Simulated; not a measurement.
Input and output of a one-shot G0W0 calculation on a 3-atom cell of ZrO2 (Fm-3m) from a materials database (G0W0@PBE with 244 empty bands, a screening cutoff of 220 eV and a 6×6×6 mesh, norm-conserving potentials). Cell and atoms come from a relaxation with r2SCAN.

Input (YAML):
```yaml
crystal:
  lattice:
    - [0.0, 2.5447138353, 2.5447138353]
    - [2.5447138353, 0.0, 2.5447138353]
    - [2.5447138353, 2.5447138353, 0.0]
  atoms:
    - { symbol: Zr, position: [0.0, 0.0, 0.0] }
    - { symbol: O, position: [0.25, 0.25, 0.25] }
    - { symbol: O, position: [0.75, 0.75, 0.75] }
kpoints:
  mp_grid: { grid: [6, 6, 6] }
hamiltonian:
  xc: pbe
  pseudopotentials: { kind: nc }
scf:
  occupations: { method: fixed }
gw:
  n_empty_bands: 244
  ecut_chi: 220
  qp_bands: [v2, c2]
  qp_kpoints: band_edges
  screening: { model: contour_deformation }
```

Wall time 63 s on 1 × NVIDIA H100 80GB HBM3 with 2 threads of AMD EPYC 7R13 Processor (Zen 3), on a shared host; peak host memory 1.6 GiB.

Main lines of the log:
```
Pseudopotential: Zr, nc, valence charge 12, recommended cutoff 897.975746 eV (normal)
Pseudopotential: O, nc, valence charge 6, recommended cutoff 1240 eV (normal)
Functional definition: PBE
Crystal: 3 atoms, lattice volume = 32.957 Å³
Basis set: ecut = 1240 eV, 3287 PW (Γ)
Bands: 16, of which v1, the nominal top of the filled ones, is band 12 counted from 1 (11 counted from 0)
Symmetry: 48 space group operations
Space group: Fm-3m (ITA 225)
k-points: 16 of 216
SCF iter   1: HF=-2310.969905 eV  Δρ=6.01e-2  dr2=1.18e0
preconditioner: auto → none  [insulator: Δε(μ)=3.851 eV  ℏωp=30.3 eV]
SCF iter   2: HF=-2310.806775 eV  Δρ=4.64e-2  dr2=3.99e-1
SCF iter   3: HF=-2310.752481 eV  Δρ=1.58e-2  dr2=8.95e-2
SCF iter   4: HF=-2310.746375 eV  Δρ=8.05e-3  dr2=2.21e-2
SCF iter   5: HF=-2310.745276 eV  Δρ=1.66e-3  dr2=1.00e-3
SCF iter   6: HF=-2310.745378 eV  Δρ=2.29e-4  dr2=1.46e-5
SCF iter   7: HF=-2310.745392 eV  Δρ=1.73e-4  dr2=1.03e-5
SCF iter   8: HF=-2310.745390 eV  Δρ=5.39e-5  dr2=1.00e-6
SCF iter   9: HF=-2310.745389 eV  Δρ=9.21e-6  dr2=2.20e-8
SCF 1 converged in 9 iterations: F = -2310.745389 eV  dr2 = 2.20e-8
Free energy (F): -2310.745389 eV
Fermi energy:    12.213566 eV
--- Per-component energies (eV) ---
  E_band       = -59.047222
  E_kinetic    = 1027.174838
  E_local      = -1417.598826
  E_nonlocal   = 77.947199
  E_hartree    = 371.331418
  E_xc         = -530.894438
  E_vxc        = -489.233871
  E_ewald      = -1838.705580
--- Band table (eV; the first three rows and the last of 16) ---
  k-point 0: bands = […, 6.9876, 6.9876, 6.9876, 11.6833, 11.6833, 11.6833, 15.5765, 15.5765, 18.8121, 21.5855]
  k-point 1: bands = […, 7.2455, 7.2455, 7.6996, 11.0845, 11.2391, 11.2391, 16.0196, 16.0196, 19.4118, 20.9324]
  k-point 2: bands = […, 7.7643, 7.7643, 9.0649, 10.1472, 10.6931, 10.6931, 16.3400, 16.3400, 18.5369, 20.7519]
  k-point 15: bands = […, 6.8813, 8.2399, 9.4461, 10.2601, 10.8021, 12.0664, 16.4389, 16.9122, 18.2484, 18.9031]
--- G₀W₀: contour deformation, 6 samples at zero and on the imaginary axis and 2 off it, 216 q-points, 244 empty bands' worth ---
    ik  band        ε_KS         Σx   Σc(E_QP)       V_xc       Z   E_QP_lin       E_QP  E_QP is
     0    11     11.6833   -26.1218     4.2638   -21.0525  0.7540    10.8694    10.8777  root
     0    12     11.6833   -26.1218     4.2638   -21.0525  0.7540    10.8694    10.8777  root
     0    13     15.5765   -10.4273    -5.6915   -16.8738  0.7996    16.3378    16.3315  root
     0    14     15.5765   -10.4273    -5.6915   -16.8738  0.7996    16.3378    16.3315  root
     1    11     11.2391   -25.2338     4.0887   -20.3327  0.7543    10.4179    10.4267  root
     1    12     11.2391   -25.2338     4.0887   -20.3327  0.7543    10.4179    10.4267  root
     1    13     16.0196   -11.4569    -5.5664   -17.7938  0.7907    16.7970    16.7901  root
     1    14     16.0196   -11.4569    -5.5664   -17.7938  0.7907    16.7970    16.7901  root
     2    11     10.6931   -25.2370     4.2809   -20.1063  0.7493     9.8324     9.8433  root
     2    12     10.6931   -25.2370     4.2809   -20.1063  0.7493     9.8324     9.8433  root
     2    13     16.3400   -11.5453    -5.7350   -18.0858  0.7867    17.1536    17.1455  root
     2    14     16.3400   -11.5453    -5.7350   -18.0858  0.7867    17.1536    17.1455  root
     3    11     10.5760   -25.9212     4.5558   -20.4910  0.7452     9.6894     9.7016  root
     3    12     10.5760   -25.9212     4.5558   -20.4910  0.7452     9.6894     9.7016  root
     3    13     16.2175   -10.8973    -5.8962   -17.6084  0.7913    17.0406    17.0323  root
     3    14     16.2175   -10.8973    -5.8962   -17.6084  0.7913    17.0406    17.0323  root
     4    11     11.7221   -26.3508     4.2840   -21.2731  0.7536    10.9205    10.9284  root
     4    12     11.7221   -26.3508     4.2840   -21.2731  0.7536    10.9205    10.9284  root
     4    13     15.8743   -10.4651    -5.8638   -17.1146  0.7954    16.6674    16.6601  root
     4    14     16.2345   -11.8694    -5.4998   -18.1421  0.7870    17.0145    17.0074  root
     6    11     10.6106   -25.8297     4.4867   -20.4874  0.7458     9.7436     9.7551  root
     6    12     10.9451   -25.8506     4.3506   -20.6756  0.7491    10.1108    10.1206  root
     6    13     16.3654   -11.6252    -5.5267   -17.9205  0.7878    17.1411    17.1340  root
     6    14     16.4306   -10.9546    -6.0144   -17.8006  0.7873    17.2713    17.2623  root
     7    11     10.1160   -25.2495     4.5174   -19.8534  0.7424     9.2238     9.2374  root
     7    12     11.4055   -26.3167     4.3259   -21.1918  0.7516    10.5980    10.6065  root
     7    13     16.0856   -10.8818    -5.6706   -17.3222  0.7946    16.8622    16.8553  root
     7    14     16.7370   -11.9544    -5.8032   -18.5836  0.7792    17.5723    17.5630  root
     8    11     10.3014   -24.2136     4.0933   -19.2651  0.7494     9.4345     9.4463  root
     8    12     11.7498   -26.4978     4.2905   -21.4224  0.7535    10.9572    10.9649  root
     8    13     16.0424   -10.8980    -5.7733   -17.4581  0.7926    16.8367    16.8293  root
     8    14     16.6101   -12.4226    -5.5542   -18.7791  0.7794    17.4207    17.4124  root
     9    11     11.3759   -26.2236     4.2860   -21.1485  0.7515    10.5786    10.5869  root
     9    12     11.3759   -26.2236     4.2860   -21.1485  0.7515    10.5786    10.5869  root
     9    13     16.3057   -11.7197    -5.3476   -17.7987  0.7874    17.0432    17.0370  root
     9    14     16.5583   -10.6457    -6.2684   -17.7665  0.7839    17.4209    17.4106  root
  […]
```

The rows of the band table are 0: (0, 0, 0) = Γ, 1: (0, 0, 1/6), 2: (0, 0, 1/3), 15: (1/6, -1/2, -1/3).

The points are ik 0 = (0, 0, 0) (Γ), ik 1 = (0, 0, 1/6), ik 2 = (0, 0, 1/3), ik 3 = (0, 0, -1/2), ik 4 = (0, 1/6, 1/6), ik 6 = (0, 1/6, -1/2), ik 7 = (0, 1/6, -1/3), ik 8 = (0, 1/6, -1/6), ik 9 = (0, 1/3, 1/3), ik 10 = (0, 1/3, -1/2), ik 11 = (0, 1/3, -1/3), ik 12 = (0, -1/2, -1/2); band 12 is the last filled one.

The quasiparticle gap on this mesh is 4.85 eV (k = (0, -1/2, -1/2) to Γ), against 3.36 eV from PBE: +1.49 eV. Renormalisation factors Z lie between 0.74 and 0.80. G0W0 values are finite-basis, finite-mesh values.

Calculated for a static, non-magnetic cell.
